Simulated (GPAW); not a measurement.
ScS:

```
Sc S
1.0
     0.00000    2.58300    2.58300
     2.58300    0.00000    2.58300
     2.58300    2.58300    0.00000
Sc S
1 1
Direct
  0.50000 0.50000 0.50000
  0.00000 0.00000 0.00000
```

| Property | Result |
| --- | --- |
| Program | GPAW 26.7.0 |
| Task | relaxation of cell and atoms |
| Functional | RPBE |
| Potentials or basis | the program's PAW data sets (release 1.2.1) made for this functional |
| Cutoff | 600 eV |
| Basis | pw |
| k mesh | 9 × 9 × 9 |
| Occupations | fermi-dirac, width 0.05 eV |
| Spin | no spin polarisation |

At the start: pressure 5.8 GPa; volume 17.23 Å³/atom.

Question: How do energy, volume and symmetry change on relaxing?

Answer: Over 3 steps the energy falls by 17.1 meV/atom and the volume is 18.17 Å³/atom (+5.4 %); space group Fm-3m (No. 225, to 0.05 Å).

Step by step:
| step | energy change (eV) | largest force (eV/Å) | pressure (GPa) | volume (Å³) |
| --- | --- | --- | --- | --- |
| 1 | 0.0000 | 0.0000 | 5.80 | 34.47 |
| 2 | -0.0146 | 0.0000 | 4.28 | 34.93 |
| 3 | -0.0341 | 0.0000 | 0.24 | 36.34 |

Final structure:
```
Sc S
1.0
     0.00000    2.62897    2.62897
     2.62897    0.00000    2.62897
     2.62897    2.62897    0.00000
Sc S
1 1
Cartesian
  2.6290 2.6290 2.6290
  0.0000 0.0000 0.0000
```

Caveat: the real-space grid changes only in steps as the cell moves.

Cost: the RPBE cell relaxation behind this (2 atoms in its input) took 54 s (wall time) on one thread of Arm Neoverse V1. The host was shared with other jobs, which can slow a run.
